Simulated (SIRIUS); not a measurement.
# TiS2 (P1) in SIRIUS: convergence with lmax of the augmentation, part 2 of 2

SIRIUS 7.12.0. The steps go on from the part before.

### 8 With lmax of the augmentation 14

Contents of sirius.json:

```json
{
  "control": {
    "processing_unit": "cpu",
    "std_evp_solver_name": "lapack",
    "gen_evp_solver_name": "lapack",
    "verbosity": 2,
    "print_forces": true,
    "ortho_rf": true,
    "use_second_variation": true,
    "rmt_max": 3.0,
    "num_bands_to_print": 24,
    "save_wf": true
  },
  "parameters": {
    "electronic_structure_method": "full_potential_lapwlo",
    "xc_functionals": ["XC_GGA_X_PBE_SOL", "XC_GGA_C_PBE_SOL"],
    "core_relativity": "dirac",
    "valence_relativity": "iora",
    "num_fv_states": 30,
    "smearing": "fermi_dirac",
    "smearing_width": 0.0018374661,
    "pw_cutoff": 20,
    "gk_cutoff": 3.88,
    "lmax_apw": 14,
    "lmax_rho": 8,
    "lmax_pot": 8,
    "num_mag_dims": 0,
    "auto_rmt": 0,
    "ngridk": [6, 6, 4],
    "shiftk": [0, 0, 0],
    "num_dft_iter": 80,
    "energy_tol": 1e-07,
    "density_tol": 1e-05,
    "use_symmetry": true
  },
  "settings": {"tol_ne": 1e-10},
  "iterative_solver": {"type": "exact"},
  "mixer": {"type": "anderson", "beta": 0.5, "max_history": 8},
  "unit_cell": {
    "lattice_vectors": [[6.4477455372, 0.0, 0.0], [-3.2238727686, 5.5839114323, 0.0], [0.0, 0.0, 10.7619902797]],
    "atom_types": ["S", "Ti"],
    "atom_files": {"S": "S.json", "Ti": "Ti.json"},
    "atoms": {
      "S": [[0.669404, 0.332651, 0.749459], [0.339829, 0.659527, 0.255537]],
      "Ti": [[0.017796, -0.002728, -0.000224]]
    }
  }
}
```

Contents of S.json:

```json
{
  "name": "sulphur",
  "symbol": "S",
  "number": 16,
  "mass": 32.065,
  "rmin": 1e-06,
  "rmt": 2.18,
  "nrmt": 800,
  "rinf": 13.52,
  "core": "1s",
  "valence": [
    {"basis": [{"enu": 0.0, "dme": 0, "n": 0, "auto": 0}, {"enu": 0.0, "dme": 1, "n": 0, "auto": 0}]},
    {"l": 0, "n": 1, "basis": [{"enu": -0.0366, "dme": 0, "n": 0, "auto": 0}]},
    {"l": 1, "n": 2, "basis": [{"enu": 0.1, "dme": 0, "n": 0, "auto": 0}]},
    {"l": 2, "n": 3, "basis": [{"enu": 0.1, "dme": 0, "n": 0, "auto": 0}]},
    {"l": 3, "n": 4, "basis": [{"enu": 0.1, "dme": 0, "n": 0, "auto": 0}]}
  ],
  "lo": [
    {
      "l": 0,
      "basis": [{"enu": -0.0366, "dme": 0, "n": 0, "auto": 0}, {"enu": -0.0366, "dme": 1, "n": 0, "auto": 0}]
    },
    {
      "l": 0,
      "basis": [{"enu": -0.0366, "dme": 1, "n": 0, "auto": 0}, {"enu": -0.0366, "dme": 2, "n": 0, "auto": 0}]
    },
    {
      "l": 0,
      "basis": [{"enu": -7.3763, "dme": 0, "n": 2, "auto": 1}, {"enu": -7.3763, "dme": 1, "n": 2, "auto": 1}]
    },
    {
      "l": 0,
      "basis": [{"enu": -0.0366, "dme": 0, "n": 0, "auto": 0}, {"enu": 2.4884, "dme": 0, "n": 0, "auto": 0}]
    },
    {"l": 1, "basis": [{"enu": 0.1, "dme": 0, "n": 0, "auto": 0}, {"enu": 0.1, "dme": 1, "n": 0, "auto": 0}]},
    {
      "l": 1,
      "basis": [{"enu": -5.3882, "dme": 0, "n": 2, "auto": 1}, {"enu": -5.3882, "dme": 1, "n": 2, "auto": 1}]
    },
    {"l": 1, "basis": [{"enu": -5.3882, "dme": 1, "n": 2, "auto": 1}, {"enu": 0.1, "dme": 0, "n": 0, "auto": 0}]},
    {"l": 1, "basis": [{"enu": 0.1, "dme": 0, "n": 0, "auto": 0}, {"enu": 3.9717, "dme": 0, "n": 0, "auto": 0}]},
    {"l": 2, "basis": [{"enu": 0.1, "dme": 0, "n": 0, "auto": 0}, {"enu": 0.1, "dme": 1, "n": 0, "auto": 0}]},
    {"l": 2, "basis": [{"enu": 0.1, "dme": 1, "n": 0, "auto": 0}, {"enu": 0.1, "dme": 2, "n": 0, "auto": 0}]},
    {"l": 2, "basis": [{"enu": 0.1, "dme": 0, "n": 0, "auto": 0}, {"enu": 3.3826, "dme": 0, "n": 0, "auto": 0}]},
    {"l": 3, "basis": [{"enu": 0.1, "dme": 0, "n": 0, "auto": 0}, {"enu": 0.1, "dme": 1, "n": 0, "auto": 0}]}
  ],
  "free_atom": [... radial grid and density of the free atom, the start of the SCF ...]
}
```

Contents of Ti.json:

```json
{
  "name": "titanium",
  "symbol": "Ti",
  "number": 22,
  "mass": 47.867,
  "rmin": 1e-06,
  "rmt": 2.27,
  "nrmt": 800,
  "rinf": 17.51,
  "core": "1s2s2p",
  "valence": [
    {"basis": [{"enu": 0.0, "dme": 0, "n": 0, "auto": 0}, {"enu": 0.0, "dme": 1, "n": 0, "auto": 0}]},
    {"l": 0, "n": 1, "basis": [{"enu": 0.1, "dme": 0, "n": 0, "auto": 0}]},
    {"l": 1, "n": 2, "basis": [{"enu": 0.1, "dme": 0, "n": 0, "auto": 0}]},
    {"l": 2, "n": 3, "basis": [{"enu": 0.1, "dme": 0, "n": 0, "auto": 0}]},
    {"l": 3, "n": 4, "basis": [{"enu": 0.1, "dme": 0, "n": 0, "auto": 0}]}
  ],
  "lo": [
    {"l": 0, "basis": [{"enu": 0.1, "dme": 0, "n": 0, "auto": 0}, {"enu": 0.1, "dme": 1, "n": 0, "auto": 0}]},
    {
      "l": 0,
      "basis": [{"enu": -2.0203, "dme": 0, "n": 3, "auto": 1}, {"enu": -2.0203, "dme": 1, "n": 3, "auto": 1}]
    },
    {"l": 0, "basis": [{"enu": -2.0203, "dme": 1, "n": 3, "auto": 1}, {"enu": 0.1, "dme": 0, "n": 0, "auto": 0}]},
    {"l": 0, "basis": [{"enu": 0.1, "dme": 0, "n": 0, "auto": 0}, {"enu": 3.205, "dme": 0, "n": 0, "auto": 0}]},
    {"l": 1, "basis": [{"enu": 0.1, "dme": 0, "n": 0, "auto": 0}, {"enu": 0.1, "dme": 1, "n": 0, "auto": 0}]},
    {
      "l": 1,
      "basis": [{"enu": -1.1603, "dme": 0, "n": 3, "auto": 1}, {"enu": -1.1603, "dme": 1, "n": 3, "auto": 1}]
    },
    {"l": 1, "basis": [{"enu": -1.1603, "dme": 1, "n": 3, "auto": 1}, {"enu": 0.1, "dme": 0, "n": 0, "auto": 0}]},
    {"l": 1, "basis": [{"enu": 0.1, "dme": 0, "n": 0, "auto": 0}, {"enu": 3.6708, "dme": 0, "n": 0, "auto": 0}]},
    {"l": 2, "basis": [{"enu": 0.1, "dme": 0, "n": 0, "auto": 0}, {"enu": 0.1, "dme": 1, "n": 0, "auto": 0}]},
    {"l": 2, "basis": [{"enu": 0.1, "dme": 1, "n": 0, "auto": 0}, {"enu": 0.1, "dme": 2, "n": 0, "auto": 0}]},
    {"l": 2, "basis": [{"enu": 0.1, "dme": 0, "n": 0, "auto": 0}, {"enu": 3.1274, "dme": 0, "n": 0, "auto": 0}]},
    {"l": 3, "basis": [{"enu": 0.1, "dme": 0, "n": 0, "auto": 0}, {"enu": 0.1, "dme": 1, "n": 0, "auto": 0}]},
    {"l": 3, "basis": [{"enu": 0.1, "dme": 0, "n": 0, "auto": 0}, {"enu": 3.4767, "dme": 0, "n": 0, "auto": 0}]}
  ],
  "free_atom": [... radial grid and density of the free atom, the start of the SCF ...]
}
```

Contents of sirius_start.json:

```json
{
  "control": {
    "processing_unit": "cpu",
    "std_evp_solver_name": "lapack",
    "gen_evp_solver_name": "lapack",
    "verbosity": 1,
    "print_forces": false,
    "ortho_rf": true,
    "use_second_variation": true,
    "rmt_max": 3.0,
    "num_bands_to_print": 24,
    "save_wf": false
  },
  "parameters": {
    "electronic_structure_method": "full_potential_lapwlo",
    "xc_functionals": ["XC_LDA_X", "XC_LDA_C_PW"],
    "core_relativity": "dirac",
    "valence_relativity": "iora",
    "num_fv_states": 30,
    "smearing": "fermi_dirac",
    "smearing_width": 0.0055123983,
    "pw_cutoff": 20,
    "gk_cutoff": 3.1,
    "lmax_apw": 14,
    "lmax_rho": 8,
    "lmax_pot": 8,
    "num_mag_dims": 0,
    "auto_rmt": 0,
    "ngridk": [2, 2, 2],
    "shiftk": [0, 0, 0],
    "num_dft_iter": 30,
    "energy_tol": 0.01,
    "density_tol": 0.05,
    "use_symmetry": true
  },
  "settings": {"tol_ne": 1e-10},
  "iterative_solver": {"type": "exact"},
  "mixer": {"type": "anderson", "beta": 0.5, "max_history": 8},
  "unit_cell": {
    "lattice_vectors": [[6.4477455372, 0.0, 0.0], [-3.2238727686, 5.5839114323, 0.0], [0.0, 0.0, 10.7619902797]],
    "atom_types": ["S", "Ti"],
    "atom_files": {"S": "S.json", "Ti": "Ti.json"},
    "atoms": {
      "S": [[0.669404, 0.332651, 0.749459], [0.339829, 0.659527, 0.255537]],
      "Ti": [[0.017796, -0.002728, -0.000224]]
    }
  }
}
```

Potentials or basis: all-electron FP-LAPW, apw+lo standard.

Launch:

```bash
> OMP_NUM_THREADS=1 sirius.scf --input=sirius_start.json --output=start.json
> OMP_NUM_THREADS=1 sirius.scf --input=sirius.json --output=output.json --task=1
```

The program printed:

```text
[info] SIRIUS version : 7.12.0
[info] number of MPI ranks           : 1
[info] MPI grid                      : 1 1
[info] maximum number of OMP threads : 1
[fft] FFT context for density and potential
[fft] =====================================
[fft]   plane wave cutoff                     : 20
[fft]   grid size                             : 45 45 72   total : 145800
[fft]   grid limits                           : -22 22   -22 22   -35 36
[fft]   number of G-vectors within the cutoff : 52467
[fft]   number of G-shells                    : 2633
[fft] FFT context for coarse grid
[fft] =====================================
[fft]   plane wave cutoff                     : 7.76
[fft]   grid size                             : 18 18 30   total : 9720
[fft]   grid limits                           : -8 9   -8 9   -14 15
[fft]   number of G-vectors within the cutoff : 3021
[fft]   number of G-shells                    : 196
[unit cell] lattice vectors
[unit cell]   a1 :       6.4477455372      0.0000000000      0.0000000000
[unit cell]   a2 :      -3.2238727686      5.5839114323      0.0000000000
[unit cell]   a3 :       0.0000000000      0.0000000000     10.7619902797
[unit cell] reciprocal lattice vectors
[unit cell]   b1 :       0.9744778653      0.5626150579     -0.0000000000
[unit cell]   b2 :       0.0000000000      1.1252301157      0.0000000000
[unit cell]   b3 :       0.0000000000     -0.0000000000      0.5838311636
[unit cell] unit cell volume :       387.47082390 [a.u.^3]
[unit cell] 1/sqrt(omega)    :         0.05080196
[unit cell] MT volume        :       135.79030334 (35.05%)
[unit cell] IT volume        :       251.68052057 (64.95%)
[unit cell] number of atom types : 2
[unit cell] type id : 0 symbol :  S mt_radius :   2.180000 num_atoms : 2
[unit cell] type id : 1 symbol : Ti mt_radius :   2.270000 num_atoms : 1
[unit cell] total number of atoms : 3
[unit cell] number of symmetry classes : 3
[unit cell] atom id  type id  class id             position                      vector_field
[unit cell] ------------------------------------------------------------------------------------------
[unit cell]      0        0        0      0.66940   0.33265   0.74946      0.00000   0.00000   0.00000
[unit cell]      1        0        1      0.33983   0.65953   0.25554      0.00000   0.00000   0.00000
[unit cell]      2        1        2      0.01780  -0.00273  -0.00022      0.00000   0.00000   0.00000
[unit cell] atom id         position (Cartesian, a.u.)
[unit cell] ---------------------------------------------
[unit cell]      0       3.243722    1.857494    8.065670
[unit cell]      1       0.064900    3.682740    2.750087
[unit cell]      2       0.123539   -0.015233   -0.002411
[unit cell] class id : 0 atom id : 0
[unit cell] class id : 1 atom id : 1
[... 410 lines left out ...]
[generate_core_charge_density] atom class : 1
[generate_core_charge_density]   n,l,k : 1 0 1  energy :         -87.82812990
[generate_core_charge_density] atom class : 2
[generate_core_charge_density]   n,l,k : 1 0 1  energy :        -178.38053409
[generate_core_charge_density]   n,l,k : 2 0 1  energy :         -19.40199038
[generate_core_charge_density]   n,l,k : 2 1 1  energy :         -16.15095613
[generate_core_charge_density]   n,l,k : 2 1 2  energy :         -15.93917043
[find] Total energy                   :   -1650.11265653 (Ha),   -3300.22531306 (Ry)
[find] iteration : 1, RMS (target) : 1.8950e-01 (1.0000e-05) , energy difference (target) : 3.1176e-02 (1.0000e-07)
[find] Total energy                   :   -1650.14497613 (Ha),   -3300.28995226 (Ry)
[... 27 lines left out ...]
[find] valence_eval_sum               :    -103.44840847
[find] core_eval_sum                  :    -842.36062415
[find] kinetic energy                 :    1660.86777893
[find] enuc                           :   -1976.07576985
[find] <rho|V^{XC}>                   :    -119.13762938
[find] <rho|E^{XC}>                   :     -91.17243443
[find] <mag|B^{XC}>                   :       0.00000000
[find] <rho|V^{H}>                    :   -2487.53918216
[find] smearing (-TS)                 :      -0.00030310
[find] SCF correction                 :       0.00003753
[find] Total energy                   :   -1650.14997891 (Ha),   -3300.29995782 (Ry)
[find] Free energy (E-TS)             :   -1650.15028201 (Ha),   -3300.30056401 (Ry)
[find] band gap (eV)                  :       0.00000000
[find] Efermi                         :       0.18564839
[find] iteration : 10, RMS (target) : 7.7011e-06 (1.0000e-05) , energy difference (target) : 1.7012e-09 (1.0000e-07)
[find] converged after 11 SCF iterations!
[find] Charges and magnetic moments
[find] --------------------------------------------------------------------------------
[find] atom      charge    core leakage
[find] --------------------------------------------------------------------------------
[find]    0   14.463529    0.000000e+00
[find]    1   14.448839    0.000000e+00
[find]    2   20.034623    2.605763e-09
[find] total core leakage    : 2.60576284e-09
[find] interstitial charge   : 5.053009
[find] total charge          : 53.999999
[find] Energy
[find] --------------------------------------------------------------------------------
[find] valence_eval_sum               :    -103.44840847
[find] core_eval_sum                  :    -842.36062415
[find] kinetic energy                 :    1660.86777893
[find] enuc                           :   -1976.07576985
[find] <rho|V^{XC}>                   :    -119.13762938
[find] <rho|E^{XC}>                   :     -91.17243443
[find] <mag|B^{XC}>                   :       0.00000000
[find] <rho|V^{H}>                    :   -2487.53918216
[find] smearing (-TS)                 :      -0.00030310
[find] SCF correction                 :       0.00003753
[find] Total energy                   :   -1650.14997891 (Ha),   -3300.29995782 (Ry)
[find] Free energy (E-TS)             :   -1650.15028201 (Ha),   -3300.30056401 (Ry)
[find] band gap (eV)                  :       0.00000000
[find] Efermi                         :       0.18564839
[ground_state]
[ground_state] ==== total Forces in Ha/bohr =====
[ground_state] atom:    0, force:       0.0018648     -0.0009023      0.0069733
[ground_state] atom:    1, force:      -0.0011675      0.0010056     -0.0109725
[ground_state] atom:    2, force:      -0.0007095     -0.0001053      0.0040009
[ground_state] ==== contribution from density =====
[ground_state] atom:    0, force:       0.0111462     -0.0005897     -0.0257465
[ground_state] atom:    1, force:       0.0054821      0.0022888      0.0139202
[ground_state] atom:    2, force:      -0.0320695     -0.0029064      0.0091620
[ground_state] ==== contribution from Hartree potential =====
[ground_state] atom:    0, force:       0.0007084      0.0000013     -0.1974359
[ground_state] atom:    1, force:       0.0005273      0.0002211      0.2004701
[ground_state] atom:    2, force:       0.0124820      0.0007541      0.0012088
[ground_state] ==== contribution from IBS =====
[ground_state] atom:    0, force:      -0.0099899     -0.0003138      0.2301558
[ground_state] atom:    1, force:      -0.0071769     -0.0015043     -0.2253628
[ground_state] atom:    2, force:       0.0188781      0.0020470     -0.0063700
```

It took 7.9 min on 1 thread of Arm Neoverse V1, shared host; peak memory 1.2 GiB.

What came out:

| Property | Result |
| --- | --- |
| Free energy | -44902.8767 eV |
| Largest force | 0.570 eV/Å |
| Band gap on the k mesh | none (metal or under the smearing width) |
| All electrons inside the program's atomic spheres | Ti 20.03; S 14.46, 14.45 (radii S 2.18, Ti 2.27 bohr) |

### 9 The series at a glance

```
lmax of the augmentation  energy less the tightest run, at zero smearing (meV/atom)  largest force (eV/Å)  SCF cycles  CPU time (s)  peak memory (GiB)
                       4                                                    -171.09                 1.604          11           170               0.48
                       5                                                     -48.15                 0.887          11           180               0.52
                       6                                                     -12.25                 0.656          11           200               0.56
                       8                                                      -1.11                 0.576          11           250               0.66
                      10                                                      -0.06                 0.570          11           310               0.79
                      12                                                       0.00                 0.570          11           390               0.96
                      14                                                       0.00                 0.570          11           470                1.2
```

Against the tightest run, the energy stays within 1 meV/atom from 10 on; the largest force stays within 0.005 eV/Å from 10 on. The tightest run that finished is the yardstick and may itself not be fully converged.
